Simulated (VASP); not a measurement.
# HgS (F-43m) in VASP: notebook, part 2 of 2

VASP 6.6.1.

### Step 3. Single point, PBE0(alpha)

POSCAR

```
HgS
1.0
    0.0000000000      2.9258500000      2.9258500000
    2.9258500000      0.0000000000      2.9258500000
    2.9258500000      2.9258500000      0.0000000000
Hg S
1 1
Direct
    0.0000000000      0.0000000000      0.0000000000
    0.7500000000      0.7500000000      0.7500000000
```

INCAR.step1

```
ALGO = Normal
EDIFF = 1E-5
ENCUT = 520
GGA = PE
ISIF = 2
ISMEAR = -1
LASPH = T
LREAL = F
LWAVE = T
NBANDS = 16
NELM = 60
PREC = Accurate
SIGMA = 0.05
```

INCAR.step2

```
AEXX = 0.5
ALGO = Normal
EDIFF = 1E-6
ENCUT = 520
GGA = PE
HFRCUT = -1
ISIF = 2
ISMEAR = -1
ISTART = 1
LASPH = T
LCHARG = F
LHFCALC = T
LREAL = F
LWAVE = F
NBANDS = 16
NELM = 60
PREC = Accurate
PRECFOCK = Fast
SIGMA = 0.05
```

KPOINTS

```
k-points
0
Gamma
  4 4 4
```

Potentials or basis: VASP PAW PBE potentials, release 64 (Hg, S).

On the command line:

```bash
cat potpaw_PBE.64/Hg/POTCAR potpaw_PBE.64/S/POTCAR > POTCAR
cp INCAR.step1 INCAR
mpirun -np 1 vasp_std > vasp.out
cp INCAR.step2 INCAR
mpirun -np 1 vasp_std > vasp.out
```

OUTCAR:

```text
AEXX = 0.5
   EDIFF = 1E-6
   ENCUT = 520
   GGA = PE
   ISIF = 2
   ISMEAR = -1
   ISTART = 1
   LASPH = T
   LHFCALC = T
   LREAL = F
   NELM = 60
   PREC = Accurate
   PRECFOCK = Fast

 ion  position               nearest neighbor table
   1  0.000  0.000  0.000-   2 2.53   2 2.53   2 2.53   2 2.53
   2  0.750  0.750  0.750-   1 2.53   1 2.53   1 2.53   1 2.53

  LATTYP: Found a face centered cubic cell.
 ALAT       =     5.8517000000

  Lattice vectors:

 A1 = (   0.0000000000,   2.9258500000,   2.9258500000)
 A2 = (   2.9258500000,   0.0000000000,   2.9258500000)
 A3 = (   2.9258500000,   2.9258500000,   0.0000000000)

Analysis of symmetry for initial positions (statically):
=====================================================================
 Subroutine PRICEL returns:
 Original cell was already a primitive cell.

 Routine SETGRP: Setting up the symmetry group for a
 face centered cubic supercell.

 Subroutine GETGRP returns: Found 24 space group operations
 (whereof 24 operations were pure point group operations)
 out of a pool of 48 trial point group operations.

The static configuration has the point symmetry T_d .

Analysis of symmetry for dynamics (positions and initial velocities):
=====================================================================
 Subroutine PRICEL returns:
 Original cell was already a primitive cell.

 Routine SETGRP: Setting up the symmetry group for a
 face centered cubic supercell.

 Subroutine GETGRP returns: Found 24 space group operations
 (whereof 24 operations were pure point group operations)
 out of a pool of 48 trial point group operations.

The dynamic configuration has the point symmetry T_d .

 Subroutine INISYM returns: Found 24 space group operations
 (whereof 24 operations are pure point group operations),
 and found     1 'primitive' translations

----------------------------------------------------------------------------------------

                                     Primitive cell

  volume of cell :      50.0941

  direct lattice vectors                    reciprocal lattice vectors
     0.000000000  2.925850000  2.925850000    -0.170890510  0.170890510  0.170890510
     2.925850000  0.000000000  2.925850000     0.170890510 -0.170890510  0.170890510
     2.925850000  2.925850000  0.000000000     0.170890510  0.170890510 -0.170890510

  length of vectors
     4.137776751  4.137776751  4.137776751     0.295991047  0.295991047  0.295991047

  position of ions in fractional coordinates (direct lattice)
     0.000000000  0.000000000  0.000000000
     0.750000000  0.750000000  0.750000000

  ion indices of the primitive-cell ions
   primitive index   ion index
                 1           1
                 2           2

----------------------------------------------------------------------------------------

 KPOINTS: k-points

Automatic generation of k-mesh.
 Grid dimensions read from file:
 generate k-points for:    4    4    4

 Generating k-lattice:

[... 21 lines left out ...]
  0.250000  0.250000  0.000000      6.000000
  0.500000  0.250000  0.000000     24.000000
 -0.250000  0.250000  0.000000     12.000000
  0.500000  0.500000  0.000000      3.000000
 -0.250000  0.500000  0.250000      6.000000
   k-points           NKPTS =      8   k-points in BZ     NKDIM =     64   number of bands    NBANDS=     16
   number of dos      NEDOS =    301   number of ions     NIONS =      2
   total plane-waves  NPLWV =  32768
   dimension x,y,z NGX =    32 NGY =   32 NGZ =   32
   dimension x,y,z NGXF=    64 NGYF=   64 NGZF=   64
   ions per type =               1   1
   NGX,Y,Z   is equivalent  to a cutoff of  12.86, 12.86, 12.86 a.u.
   NGXF,Y,Z  is equivalent  to a cutoff of  25.71, 25.71, 25.71 a.u.
 SYSTEM =  unknown system
   PREC   = accura    normal or accurate (medium, high low for compatibility)
   ISTART =      1    job   : 0-new  1-cont  2-samecut
   ICHARG =      0    charge: 1-file 2-atom 10-const
   ISPIN  =      1    spin polarized calculation?
   LNONCOLLINEAR =      F non collinear calculations
   LSORBIT =      F    spin-orbit coupling
   LASPH  =      T    aspherical Exc in radial PAW
   ENCUT  =  520.0 eV  38.22 Ry    6.18 a.u.   7.69  7.69  7.69*2*pi/ulx,y,z
   NELM   =     60;   NELMIN=  2; NELMDL=  0     # of ELM steps
   EDIFF  = 0.1E-05   stopping-criterion for ELM
   LREAL  =      F    real-space projection
   EDIFFG = 0.1E-04   stopping-criterion for IOM
   NSW    =      0    number of steps for IOM
   IBRION =     -1    ionic relax: 0-MD 1-quasi-New 2-CG
   NFREE  =      0    steps in history (QN), initial steepest desc. (CG)
   ISIF   =      2    stress and relaxation
   ISYM   =      3    0-nonsym 1-usesym 2-fastsym
   POTIM  = 0.5000    time-step for ionic-motion
   TEBEG  =    0.0;   TEEND  =   0.0 temperature during run
   PSTRESS=    0.0 pullay stress
   NELECT =      18.0000    total number of electrons
   NUPDOWN=      -1.0000    fix difference up-down
   EMIN   =  10.00;   EMAX   =-10.00  energy-range for DOS
   EFERMI =   0.00;   METHOD = LEGACY
   ISMEAR =    -1;   SIGMA  =   0.05  broadening in eV -4-tet -1-fermi 0-gaus
   EFERMI_NEDOS =   21; number of points for ismear=-14 and -15
   IALGO  =     38    algorithm
   IMIX   =      1    mixing-type and parameters
     AMIX     =   0.40;   BMIX     =  1.00
     AMIX_MAG =   1.60;   BMIX_MAG =  1.00
  volume/ion in A,a.u.               =      25.05       169.03
  Fermi-wavevector in a.u.,A,eV,Ry     =   1.163868  2.199391 18.430288  1.354588
  Thomas-Fermi vector in A             =   2.300412
   LORBIT       =      0    0 simple, 1 ext, 2 COOP (PROOUT), +10 PAW based schemes
   GGA     = PE    functional components
   LHFCALC =     T    Hartree Fock is set to
   PRECFOCK=fast      Normal, Fast or Accurate (Low or Medium for compatibility)
   ENCUT4O =  -1.0   cutoff for four orbital integrals eV
   NKREDX  =     1    reduce k-point grid by
   NKREDY  =     1    reduce k-point grid by
   NKREDZ  =     1    reduce k-point grid by
   AEXX    =    0.5000 exact exchange contribution
   HFSCREEN=    0.0000 screening length (either q_TF or 0.3 A-1)
   HFSCREENC=   0.0000 screening length for correlation (either q_TF or 0.3 A-1)
   ENCUTFOCK=  -1.0 apply spherical cutoff to Coloumb kernel
   IVDW    =     0    specifies the selected vdW correction
   LEPSILON=     F    determine dielectric tensor
   LRPA    =     F    only Hartree local field effects (RPA)
 non-spin polarized calculation
  energy-cutoff  :      520.00
  volume of cell :       50.09
 maximum number of plane-waves:      1363
 NGX is ok and might be reduce to    32
  NGX = 18; NGY = 18; NGZ = 18

 number of electron      17.9999999 magnetization

 Free energy of the ion-electron system (eV)
  ---------------------------------------------------
  ext. energy  EPLUGINS =         0.00000000
  ---------------------------------------------------
  free energy    TOTEN  =        -8.44724356 eV

  energy without entropy =       -8.44724356  energy(sigma->0) =       -8.44724356

 E-fermi :   1.3206     XC(G=0):  -5.3761

 val. band max:        0.1742291845   @ k =   0.0000   0.0000   0.0000
 cond. band min:       3.0781863249   @ k =   0.0000   0.0000   0.0000
 fundamental gap:      2.9039571404
 Fermi energy:         1.3205731822

 k-point     1 :       0.0000    0.0000    0.0000
  band No.  band energies     occupation
      1     -15.7142      2.00000
      2      -8.8988      2.00000
      3      -8.8988      2.00000
      4      -8.8988      2.00000
      5      -7.9512      2.00000
      6      -7.9512      2.00000
[... 129 lines left out ...]
      3      -8.4044      2.00000
      4      -8.0292      2.00000
      5      -8.0069      2.00000
      6      -7.0833      2.00000
[... 8 lines left out ...]
     15      17.0539      0.00000
     16      17.4390      0.00000

------------------------ aborting loop because EDIFF is reached ----------------------------------------

  FORCE on cell =-STRESS in cart. coord.  units (eV):
  Direction    XX          YY          ZZ          XY          YZ          ZX
  --------------------------------------------------------------------------------------
  -------------------------------------------------------------------------------------
  Total        0.2647680      0.2647680      0.2647680      0.0000000     -0.0000000      0.0000000
  in kB        8.4681753      8.4681753      8.4681753      0.0000000     -0.0000000      0.0000000
  external PRESSURE =       8.4681753 kB  Pullay stress =       0.0000000 kB

 VOLUME and BASIS-vectors are now :
 -----------------------------------------------------------------------------
  energy-cutoff  :      520.00
  volume of cell :       50.09
      direct lattice vectors                 reciprocal lattice vectors
     0.000000000  2.925850000  2.925850000    -0.170890510  0.170890510  0.170890510
     2.925850000  0.000000000  2.925850000     0.170890510 -0.170890510  0.170890510
     2.925850000  2.925850000  0.000000000     0.170890510  0.170890510 -0.170890510

 POSITION                                       TOTAL-FORCE (eV/Angst)
 -----------------------------------------------------------------------------------
      0.00000      0.00000      0.00000         0.000000      0.000000      0.000000
      4.38877      4.38877      4.38877        -0.000000     -0.000000     -0.000000
 -----------------------------------------------------------------------------------
    total drift:                               -0.000032     -0.000042     -0.000033

  FREE ENERGIE OF THE ION-ELECTRON SYSTEM (eV)
  ---------------------------------------------------
  free  energy   TOTEN  =        -8.4472435621 eV

  energy  without entropy=       -8.4472435621  energy(sigma->0) =       -8.44724356
```

OUTCAR.step1:

```text
EDIFF = 1E-5
   ENCUT = 520
   GGA = PE
   ISIF = 2
   ISMEAR = -1
[... 355 lines left out ...]
 -----------------------------------------------------------------------------------
      0.00000      0.00000      0.00000         0.000000      0.000000      0.000000
      4.38877      4.38877      4.38877        -0.000000     -0.000000     -0.000000
 -----------------------------------------------------------------------------------
    total drift:                                0.000000      0.000000      0.000000

  FREE ENERGIE OF THE ION-ELECTRON SYSTEM (eV)
  ---------------------------------------------------
  free  energy   TOTEN  =        -4.4515606673 eV

  energy  without entropy=       -4.4485703263  energy(sigma->0) =       -4.45006550
```

OSZICAR.step1:

```text
N       E                     dE             d eps       ncg     rms          rms(c)
DAV:   1     0.115246958258E+03    0.11525E+03   -0.88640E+03   264   0.102E+03
DAV:   2    -0.498036420231E+00   -0.11574E+03   -0.10848E+03   304   0.250E+02
DAV:   3    -0.488762964297E+01   -0.43896E+01   -0.43775E+01   336   0.496E+01
DAV:   4    -0.491440992709E+01   -0.26780E-01   -0.26778E-01   296   0.398E+00
DAV:   5    -0.491477780229E+01   -0.36788E-03   -0.36786E-03   344   0.452E-01    0.107E+01
DAV:   6    -0.446329692563E+01    0.45148E+00   -0.74134E-01   368   0.123E+01    0.823E+00
DAV:   7    -0.445358499527E+01    0.97119E-02   -0.17670E-01   312   0.294E+00    0.363E+00
DAV:   8    -0.445178950409E+01    0.17955E-02   -0.19473E-02   304   0.176E+00    0.274E-01
DAV:   9    -0.445151620780E+01    0.27330E-03   -0.22972E-03   280   0.734E-01    0.734E-02
DAV:  10    -0.445153347037E+01   -0.17263E-04   -0.20327E-04   320   0.162E-01    0.647E-02
DAV:  11    -0.445155261499E+01   -0.19145E-04   -0.34178E-05   296   0.535E-02    0.283E-02
DAV:  12    -0.445156066735E+01   -0.80524E-05   -0.98762E-06   232   0.222E-02
   1 F= -.44515607E+01 E0= -.44500655E+01  d E =-.299034E-02
```

It took 2.4 min on 1 thread of AMD EPYC 9R45 (Zen 5), shared host; peak memory 0.15 GiB.

Results:

- Free energy: -8.4472 eV
- Pressure: 0.8 GPa
- Band gap on the k mesh: 2.90 eV, direct

Levels at points of the mesh, in eV from the valence-band top:
| k point | band 7 | band 8 | band 9 | band 10 | band 11 | band 12 |
| --- | --- | --- | --- | --- | --- | --- |
| (0.00, 0.00, 0.00) | 0.00 | 0.00 | 0.00 | 2.90 | 9.65 | 9.65 |
| (0.50, 0.00, 0.00) | -6.32 | -1.16 | -1.16 | 5.09 | 10.42 | 10.42 |
| (0.50, 0.50, 0.00) | -5.67 | -2.75 | -2.75 | 6.54 | 6.82 | 12.46 |

Caveat: the k mesh is coarse (spacing up to 0.46 Å⁻¹), so the values aren't converged, least of all with exact exchange; the PAW data sets were made with another functional, which shifts forces and pressure a little; spin-orbit coupling is left out, which moves the levels of the heavy elements.

### Step 4. Single point, PBE

INCAR

```
SYSTEM = HgS
  PREC = Accurate
  ENCUT = 520
  EDIFF = 1E-6
  ISMEAR = 0
  SIGMA = 0.011
  LREAL = .False.
  LASPH = .True.
  NELM = 60
  ALGO = Fast
  ISIF = 2
  LWAVE = .False.
  LCHARG = .False.
  GGA = PE
```

KPOINTS

```
Automatic mesh
0
Gamma
  8 8 8
  0 0 0
```

POSCAR is that of step 3.

Potentials or basis: VASP PAW PBE potentials, release 64 (Hg, S).

On the command line:

```bash
cat potpaw_PBE.64/Hg/POTCAR potpaw_PBE.64/S/POTCAR > POTCAR
mpirun -np 1 vasp_std > vasp.out
```

OUTCAR:

```text
SYSTEM = HgS
   PREC = Accurate
   ENCUT = 520
   EDIFF = 1E-6
   ISMEAR = 0
   LREAL = .False.
   LASPH = .True.
   NELM = 60
   ISIF = 2
   GGA = PE

 ion  position               nearest neighbor table
   1  0.000  0.000  0.000-   2 2.53   2 2.53   2 2.53   2 2.53
   2  0.750  0.750  0.750-   1 2.53   1 2.53   1 2.53   1 2.53

  LATTYP: Found a face centered cubic cell.
 ALAT       =     5.8517000000

  Lattice vectors:

 A1 = (   0.0000000000,   2.9258500000,   2.9258500000)
 A2 = (   2.9258500000,   0.0000000000,   2.9258500000)
 A3 = (   2.9258500000,   2.9258500000,   0.0000000000)

Analysis of symmetry for initial positions (statically):
=====================================================================
 Subroutine PRICEL returns:
 Original cell was already a primitive cell.

 Routine SETGRP: Setting up the symmetry group for a
 face centered cubic supercell.

 Subroutine GETGRP returns: Found 24 space group operations
 (whereof 24 operations were pure point group operations)
 out of a pool of 48 trial point group operations.

The static configuration has the point symmetry T_d .

Analysis of symmetry for dynamics (positions and initial velocities):
=====================================================================
 Subroutine PRICEL returns:
 Original cell was already a primitive cell.

 Routine SETGRP: Setting up the symmetry group for a
 face centered cubic supercell.

 Subroutine GETGRP returns: Found 24 space group operations
 (whereof 24 operations were pure point group operations)
 out of a pool of 48 trial point group operations.

The dynamic configuration has the point symmetry T_d .

 Subroutine INISYM returns: Found 24 space group operations
 (whereof 24 operations are pure point group operations),
 and found     1 'primitive' translations

----------------------------------------------------------------------------------------

                                     Primitive cell

  volume of cell :      50.0941

  direct lattice vectors                    reciprocal lattice vectors
[... 118 lines left out ...]
 non-spin polarized calculation
 RMM-DIIS sequential band-by-band and
 Gauss-broadening in eV      SIGMA  =   0.01
  energy-cutoff  :      520.00
  volume of cell :       50.09
 maximum number of plane-waves:      1365
   NGX = 15   NGY = 15   NGZ = 15

 number of electron      17.9999999 magnetization

 Free energy of the ion-electron system (eV)
  ---------------------------------------------------
  ext. energy  EPLUGINS =         0.00000000
  ---------------------------------------------------
  free energy    TOTEN  =        -4.50126503 eV

  energy without entropy =       -4.50123188  energy(sigma->0) =       -4.50124845

 E-fermi :   2.1427     XC(G=0):  -9.2967

 val. band max:        2.1393181335   @ k =   0.0000   0.0000   0.0000
 cond. band min:       2.9423986987   @ k =   0.1250   0.0000   0.0000
 fundamental gap:      0.8030805652
 Fermi energy:         2.1426683088

 k-point     1 :       0.0000    0.0000    0.0000
  band No.  band energies     occupation
      1     -11.1494      2.00000
      2      -4.9677      2.00000
      3      -4.9677      2.00000
      4      -4.9677      2.00000
      5      -4.0543      2.00000
      6      -4.0543      2.00000
      7       1.6952      2.00000
      8       2.1393      1.33334
      9       2.1393      1.33334
     10       2.1393      1.33332
     11       8.1636      0.00000
     12       8.1636      0.00000
     13       8.1636      0.00000
[... 354 lines left out ...]
  band No.  band energies     occupation
      1     -10.5182      2.00000
      2      -4.7071      2.00000
      3      -4.6288      2.00000
      4      -4.1308      2.00000
      5      -4.0251      2.00000
      6      -3.5999      2.00000
      7      -3.0131      2.00000
      8      -0.1586      2.00000
      9       0.6511      2.00000
     10       5.1208      0.00000
     11       7.7801      0.00000
     12       8.7810      0.00000
     13      10.2008      0.00000

 [... further k-points ...]

------------------------ aborting loop because EDIFF is reached ----------------------------------------

  FORCE on cell =-STRESS in cart. coord.  units (eV):
  Direction    XX          YY          ZZ          XY          YZ          ZX
  --------------------------------------------------------------------------------------
  -------------------------------------------------------------------------------------
  Total        1.4342316      1.4342316      1.4342316     -0.0000000      0.0000000     -0.0000000
  in kB       45.8715810     45.8715810     45.8715810     -0.0000000      0.0000000     -0.0000000
  external PRESSURE =      45.8715810 kB  Pullay stress =       0.0000000 kB

 VOLUME and BASIS-vectors are now :
 -----------------------------------------------------------------------------
  energy-cutoff  :      520.00
  volume of cell :       50.09
      direct lattice vectors                 reciprocal lattice vectors
     0.000000000  2.925850000  2.925850000    -0.170890510  0.170890510  0.170890510
     2.925850000  0.000000000  2.925850000     0.170890510 -0.170890510  0.170890510
     2.925850000  2.925850000  0.000000000     0.170890510  0.170890510 -0.170890510

 POSITION                                       TOTAL-FORCE (eV/Angst)
 -----------------------------------------------------------------------------------
      0.00000      0.00000      0.00000        -0.000000     -0.000000      0.000000
      4.38877      4.38877      4.38877         0.000000      0.000000     -0.000000
 -----------------------------------------------------------------------------------
    total drift:                                0.000000      0.000000      0.000000

  FREE ENERGIE OF THE ION-ELECTRON SYSTEM (eV)
  ---------------------------------------------------
  free  energy   TOTEN  =        -4.5012650252 eV

  energy  without entropy=       -4.5012318829  energy(sigma->0) =       -4.50124845
```

It took 15 s on 1 thread of Intel Xeon Platinum 8259CL at 2.50GHz (Skylake/Cascade Lake), shared host; peak memory 0.18 GiB.

Results:

```
Free energy            : -4.5013 eV
Pressure               : 4.6 GPa
Band gap on the k mesh : none (metal or under the smearing width)
```

The run has no spin-orbit coupling, so splittings on Hg are missing.

### Step 5. Summary

| level | k mesh | smearing | share of exact exchange | grid for exact exchange (PRECFOCK) | exchange at q = 0 | mesh quality | gap on the mesh (eV) | pressure (GPa) |
| --- | --- | --- | --- | --- | --- | --- | --- | --- |
| PBE0(alpha) | 4 × 4 × 4 | fermi-dirac 0.05 eV | 0.4 | Fast | truncated | coarse | 2.18 | 1.5 |
| PBE0(alpha) | 4 × 4 × 4 | fermi-dirac 0.05 eV | 0.5 | Fast | truncated | coarse | 2.90 | 0.8 |
| PBE | 8 × 8 × 8 | gaussian 0.011 eV | - | - | - | not flagged | none | 4.6 |

Alike in all rows: task single point; potentials or basis VASP PAW PBE potentials, release 64 (Hg, S); no spin polarisation; cell as given; cutoff (eV) 520.

Caveats: some runs use coarse meshes; the PAW data sets were made with another functional, which shifts forces and pressure a little (some runs); spin-orbit coupling is left out, which moves the levels of the heavy elements (some runs).

Total energies depend on the potentials used, so only differences within one code and one set of settings carry meaning.
